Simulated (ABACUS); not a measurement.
# BeCo (Pm-3m) in ABACUS: reference runs

Reference runs on BeCo: the cell as given and a disturbed copy.

All numbers are computed with ABACUS 3.10.1; they aren't measurements. Logs are shortened: lines on timing, memory, paths and dates and some standing lists are left out, and cuts for length are marked.

## (1) The crystal as given

The structure is cubic, space group Pm-3m (No. 221). Conventional cell: a = 2.606 Å, b = 2.606 Å, c = 2.606 Å, α = 90.00°, β = 90.00°, γ = 90.00°. Around Co (site symmetry m-3m) lie 8 Be at 2.26 Å. Around Be (site symmetry m-3m) lie 8 Co at 2.26 Å.

## (2) Single point, PBE, collinear spin, ferromagnetic start

INPUT reads:

```
INPUT_PARAMETERS
suffix              BeCo
calculation         scf
basis_type          pw
pseudo_dir          ./
symmetry            1
dft_functional      pbe
ecutwfc             97
pseudo_rcut         10
nspin               2
nbands              16
ks_solver           dav
smearing_method     fd
smearing_sigma      0.00367493
scf_thr             1e-08
scf_nmax            100
mixing_type         broyden
mixing_beta         0.4
cal_force           1
cal_stress          1
kpar                4
```

STRU reads:

```
ATOMIC_SPECIES
Co 58.9332 Co.upf
Be 9.0122 Be.upf

LATTICE_CONSTANT
1.8897261246

LATTICE_VECTORS
2.6060000000 0.0000000000 0.0000000000
0.0000000000 2.6060000000 0.0000000000
0.0000000000 0.0000000000 2.6060000000

ATOMIC_POSITIONS
Direct

Co
0.0
1
0.5000000000 0.5000000000 0.5000000000 1 1 1 mag 2

Be
0.0
1
0.0000000000 0.0000000000 0.0000000000 1 1 1 mag 0
```

KPT reads:

```
K_POINTS
0
Gamma
10 10 10 0 0 0
```

Potentials or basis: PseudoDojo NC SR 0.4.1 PBE standard, plane waves.

Started as:

```sh
> OMP_NUM_THREADS=1 mpirun -np 4 abacus > log
```

running log:

```text
ABACUS v3.10.1

               Atomic-orbital Based Ab-initio Computation at UStc

 ------------------------------------------------------------------------------------

 READING GENERAL INFORMATION
                           global_out_dir = OUT.BeCo/
                           global_in_card = INPUT
                               pseudo_dir = ./
                              orbital_dir =
                                    DSIZE = 4
                                    GSIZE = 1

 READING UNITCELL INFORMATION
                                    ntype = 2
                  lattice constant (Bohr) = 1.88973
              lattice constant (Angstrom) = 1

 READING ATOM TYPE 1
                               atom label = Co
                      L=0, number of zeta = 1
                      L=1, number of zeta = 1
                      L=2, number of zeta = 1
             number of atom for this type = 1
               magnetization of element 1 = 2

 READING ATOM TYPE 2
                               atom label = Be
                      L=0, number of zeta = 1
                      L=1, number of zeta = 1
                      L=2, number of zeta = 1
             number of atom for this type = 1
               magnetization of element 2 = 0

                        TOTAL ATOM NUMBER = 2
DIRECT COORDINATES
    atom                   x                   y                   z     mag                  vx                  vy                  vz
taud_Co1            0.5000000000        0.5000000000        0.5000000000  2.0000        0.0000000000        0.0000000000        0.0000000000
taud_Be1            0.0000000000        0.0000000000        0.0000000000  0.0000        0.0000000000        0.0000000000        0.0000000000

                          Volume (Bohr^3) = 119.432
                             Volume (A^3) = 17.6979

 Lattice vectors: (Cartesian coordinate: in unit of a_0)
               +2.606                  +0                  +0
                   +0              +2.606                  +0
                   +0                  +0              +2.606
 Reciprocal vectors: (Cartesian coordinate: in unit of 2 pi/a_0)
             +0.38373                  -0                  +0
                   -0            +0.38373                  -0
                   +0                  -0            +0.38373
 The esolver type has been set to : ksdft_pw

                PAO radial cut off (Bohr) = 10

 Read in pseudopotential file is Co.upf
                     pseudopotential type = NC
          exchange-correlation functional = PBE
                 nonlocal core correction = 1
                        valence electrons = 17
                                     lmax = 2
                           number of zeta = 4
                     number of projectors = 6
                           L of projector = 0
[... 5 lines left out ...]
                PAO radial cut off (Bohr) = 10

 Read in pseudopotential file is Be.upf
                     pseudopotential type = NC
          exchange-correlation functional = PBE
                 nonlocal core correction = 0
                        valence electrons = 4
                                     lmax = 1
                           number of zeta = 2
                     number of projectors = 4
                           L of projector = 0
                           L of projector = 0
                           L of projector = 1
                           L of projector = 1
     initial pseudo atomic orbital number = 12
 The readin total magnetization is 2

 SETUP THE ELECTRONS NUMBER
            electron number of element Co = 17
      total electron number of element Co = 17
            electron number of element Be = 4
      total electron number of element Be = 4
            AUTOSET number of electrons:  = 21
                           occupied bands = 11
                                   NBANDS = 16
                                   NLOCAL = 18

%%%%%%%%%%%%%%%%%%%%%%%%%%%%%%%%%%%%%%%%%%%%%%%%%%%%%%%%%%%%%%%%%%%%%%%%%%%%%%%%%%%%%%%%%%%%%%%%%%%%%%%%%%
 Warning: the number of valence electrons in pseudopotential > 9 for Co: [Ar] 3d7 4s2
 Warning: the number of valence electrons in pseudopotential > 2 for Be: [He] 2s2
 Pseudopotentials with additional electrons can yield (more) accurate outcomes, but may be less efficient.
 If you're confident that your chosen pseudopotential is appropriate, you can safely ignore this warning.
%%%%%%%%%%%%%%%%%%%%%%%%%%%%%%%%%%%%%%%%%%%%%%%%%%%%%%%%%%%%%%%%%%%%%%%%%%%%%%%%%%%%%%%%%%%%%%%%%%%%%%%%%%

 SETUP THE PLANE WAVE BASIS
 energy cutoff for charge/potential (unit:Ry) = 388
            fft grid for charge/potential = [ 32, 32, 32 ]
                        fft grid division = [ 1, 1, 1 ]
        big fft grid for charge/potential = [ 32, 32, 32 ]
                                     nbxx = 32768
                                     nrxx = 32768

 SETUP PLANE WAVES FOR CHARGE/POTENTIAL
                    number of plane waves = 15515
                         number of sticks = 749

 PARALLEL PW FOR CHARGE/POTENTIAL
[... 57 lines left out ...]
                             BRAVAIS TYPE = 1
                     BRAVAIS LATTICE NAME = 01. Cubic P (simple)
                                    ibrav = 1
                       right hand lattice = 1
                        ROTATION MATRICES = 48
                               nkstot_ibz = 56
K-POINTS REDUCTION ACCORDING TO SYMMETRY
     IBZ    DIRECT_X    DIRECT_Y    DIRECT_Z  WEIGHT  ibz2bz
       1  0.00000000  0.00000000  0.00000000  0.0010       0
       2  0.10000000  0.00000000  0.00000000  0.0060       1
       3  0.20000000  0.00000000  0.00000000  0.0060       2
       4  0.30000000  0.00000000  0.00000000  0.0060       3
       5  0.40000000  0.00000000  0.00000000  0.0060       4
       6  0.50000000  0.00000000  0.00000000  0.0030       5
[... 22 lines left out ...]
      29  0.40000000  0.20000000  0.10000000  0.0480     124
      30  0.50000000  0.20000000  0.10000000  0.0240     125
[... 26 further k points ...]

                               nkstot now = 56
[... K-POINTS DIRECT COORDINATES: 56 rows ...]

           k-point number in this process = 14
       minimum distributed K point number = 14
[... stars of the k points ...]
                             nks(nspin=2) = 28
                          nkstot(nspin=2) = 112

[... K-POINTS CARTESIAN COORDINATES: 28 rows ...]

[... K-POINTS DIRECT COORDINATES: 28 rows ...]

 SETUP PLANE WAVES FOR WAVE FUNCTIONS
     energy cutoff for wavefunc (unit:Ry) = 97
              fft grid for wave functions = [ 32, 32, 32 ]
                    number of plane waves = 2325
                         number of sticks = 213

 PARALLEL PW FOR WAVE FUNCTIONS
     PROC   COLUMNS(POT)             PW
        1            213           2325
 --------------- sum -------------------
        1            213           2325

 SETUP NONLOCAL PSEUDOPOTENTIALS IN PLANE WAVE BASIS
 Co non-local projectors:
 projector 1 L=0
 projector 2 L=0
 projector 3 L=1
 projector 4 L=1
 projector 5 L=2
 projector 6 L=2
 Be non-local projectors:
 projector 1 L=0
 projector 2 L=0
 projector 3 L=1
 projector 4 L=1
      TOTAL NUMBER OF NONLOCAL PROJECTORS = 26

 Init Non-Local PseudoPotential table :
 Init Non-Local-Pseudopotential done.

                                     npwx = 1936

 Make real space PAO into reciprocal space.
       max mesh points in Pseudopotential = 1001
     dq(describe PAO in reciprocal space) = 0.01
                                    max q = 1186

 number of pseudo atomic orbitals for Co is 4
WARNING: norm of atomic wavefunction # 4 of atomic type Co is 0.999928, renormalized

 number of pseudo atomic orbitals for Be is 2
WARNING: norm of atomic wavefunction # 2 of atomic type Be is 0.999955, renormalized

 -------------------------------------------
 SELF-CONSISTENT
 -------------------------------------------
                                 init_chg = atomic

 PW ALGORITHM --------------- ION=   1  ELEC=   1--------------------------------
 Notice: Threshold on eigenvalues was too large.
 hsover_error=0.21 > DRHO=0.0486276
 Origin diag ethr = 0.01
 New diag ethr = 0.00023156
          total magnetism (Bohr mag/cell) = 0.870812
       absolute magnetism (Bohr mag/cell) = 1.08557
                        nelec for spin up = 10.9354
                      nelec for spin down = 10.0646

 Density error is 0.0492836419122
                          Error Threshold = 0.000231560212974
----------------------------------------------------------
     Energy           Rydberg                 eV
----------------------------------------------------------
 E_KohnSham     -334.0106411192      -4544.4479118544
 E_Harris       -335.8551790670      -4569.5441381217
 E_Fermi        1.1524371429         15.6797117297
----------------------------------------------------------
[... 135 lines left out ...]
 Density error is 2.09662216591e-09
                          Error Threshold = 5.22103296841e-11
----------------------------------------------------------
     Energy           Rydberg                 eV
----------------------------------------------------------
 E_KohnSham     -334.0257546939      -4544.6535425875
 E_KS(sigma->0) -334.0252248070      -4544.6463331059
 E_Harris       -334.0256404403      -4544.6519880876
 E_band         -32.6242926677       -443.8762735006
 E_one_elec     -166.0840701415      -2259.6897009567
 E_Hartree      90.9337051170        1237.2165298436
 E_xc           -61.0036758354       -829.9975903065
 E_Ewald        -197.8706540601      -2692.1683622046
 E_entropy(-TS) -0.0010597739        -0.0144189632
 E_descf        0.0000000000         0.0000000000
 E_exx          0.0000000000         0.0000000000
 E_Fermi        1.1064547567         15.0540892704
----------------------------------------------------------

 charge density convergence is achieved
 final etot is -4544.6535426 eV
 EFERMI = 15.05408927 eV

 STATE ENERGY(eV) AND OCCUPATIONS    NSPIN == 2
SPIN UP :
 1/14 kpoint (Cartesian) = 0.0000 0.0000 0.0000 (1935 pws)
       1       -83.6892     0.00100000
       2       -79.7500     0.00100000
       3       -42.9918     0.00100000
       4       -42.9918     0.00100000
       5       -42.9918     0.00100000
       6        5.48556     0.00100000
[... 8 lines left out ...]
      15        30.1045        0.00000
      16        30.1045        0.00000
[... 76 lines left out ...]
       3       -43.1020     0.00300000
       4       -42.9823     0.00300000
       5       -42.9823     0.00300000
       6        9.04410     0.00300000
[... 8 lines left out ...]
      15        30.3759        0.00000
      16        32.6196        0.00000

[... levels at 22 further k points ...]

------------------------------------------------------------------------------------------
 TOTAL-FORCE (eV/Angstrom)
------------------------------------------------------------------------------------------
                       Co1         0.0000000000         0.0000000000         0.0000000000
                       Be1         0.0000000000         0.0000000000         0.0000000000
------------------------------------------------------------------------------------------

----------------------------------------------------------------
 TOTAL-STRESS (KBAR)
----------------------------------------------------------------
       -21.7391867905        -0.0000000000         0.0000000000
        -0.0000000000       -21.7391867905        -0.0000000000
         0.0000000000        -0.0000000000       -21.7391867905
----------------------------------------------------------------
 TOTAL-PRESSURE: -21.739187 KBAR

 --------------------------------------------
 !FINAL_ETOT_IS -4544.6535425874917564 eV
 --------------------------------------------
```

Wall time 5.4 s (4 MPI ranks of AMD EPYC 9R45 (Zen 5), shared host); peak memory 0.36 GiB.

Results:

* Free energy: -4544.6535 eV
* Pressure: -2.2 GPa
* Band gap on the k mesh: none (metal or under the smearing width)
* Net moment: 0.48 μB per cell
* Absolute moment: 0.56 μB per cell

## (3) Single point, PBE, collinear spin, ferromagnetic start (atoms moved at random, drawn with an rms of 0.05 Å)

INPUT, as its differences from that of step 2:

```diff
@@ -20,2 +20,4 @@
 cal_stress          1
-kpar                4
+out_chg             1
+out_pot             2
+out_elf             1
```

STRU, as its differences from that of step 2:

```diff
@@ -18,3 +18,3 @@
 1
-0.5000000000 0.5000000000 0.5000000000 1 1 1 mag 2
+0.4970770000 0.5038050000 0.5079680000 1 1 1 mag 2
 
@@ -23,2 +23,2 @@
 1
-0.0000000000 0.0000000000 0.0000000000 1 1 1 mag 0
+-0.0096900000 -0.0003650000 -0.0111600000 1 1 1 mag 0
```

KPT is that of step 2.

Potentials or basis: PseudoDojo NC SR 0.4.1 PBE standard, plane waves.

Started as:

```sh
> OMP_NUM_THREADS=1 mpirun -np 4 abacus > log
```

running log:

```text
ABACUS v3.10.1

               Atomic-orbital Based Ab-initio Computation at UStc

 ------------------------------------------------------------------------------------

 READING GENERAL INFORMATION
                           global_out_dir = OUT.BeCo/
                           global_in_card = INPUT
                               pseudo_dir = ./
                              orbital_dir =
                                    DSIZE = 4
                                    GSIZE = 1

 READING UNITCELL INFORMATION
                                    ntype = 2
                  lattice constant (Bohr) = 1.88973
              lattice constant (Angstrom) = 1

 READING ATOM TYPE 1
                               atom label = Co
                      L=0, number of zeta = 1
[... 445 lines left out ...]
       6        5.48665     0.00100000
[... 8 lines left out ...]
      15        30.0835        0.00000
      16        30.1048        0.00000
[... 76 lines left out ...]
       3       -43.1015     0.00100000
       4       -42.9822     0.00100000
       5       -42.9815     0.00100000
       6        9.04467     0.00100000
[... 8 lines left out ...]
      15        30.4167        0.00000
      16        32.5798        0.00000

[... levels at 1002 further k points ...]

------------------------------------------------------------------------------------------
 TOTAL-FORCE (eV/Angstrom)
------------------------------------------------------------------------------------------
                       Co1        -0.1342582673        -0.0825899609        -0.3764874841
                       Be1         0.1342582673         0.0825899609         0.3764874841
------------------------------------------------------------------------------------------

----------------------------------------------------------------
 TOTAL-STRESS (KBAR)
----------------------------------------------------------------
       -18.7888607155         0.3119130609         1.4194629146
         0.3119130609       -18.5664787174         0.8752119150
         1.4194629146         0.8752119150       -20.8994203762
----------------------------------------------------------------
 TOTAL-PRESSURE: -19.418253 KBAR

 --------------------------------------------
 !FINAL_ETOT_IS -4544.6424854258466439 eV
 --------------------------------------------
```

Wall time 64 s (4 MPI ranks of AMD EPYC 9R45 (Zen 5), shared host); peak memory 0.8 GiB.

What came out:

```
Free energy            : -4544.6425 eV
Pressure               : -1.9 GPa
Largest force          : 0.408 eV/Å
Band gap on the k mesh : none (metal or under the smearing width)
Net moment             : 0.48 μB per cell
Absolute moment        : 0.56 μB per cell
```

Forces on the atoms (eV/Å):
```
Co  -0.134 -0.083 -0.376
Be   0.134  0.083  0.376
```

Stress tensor (GPa, compression positive):
```
-1.88  0.03  0.14
 0.03 -1.86  0.09
 0.14  0.09 -2.09
```
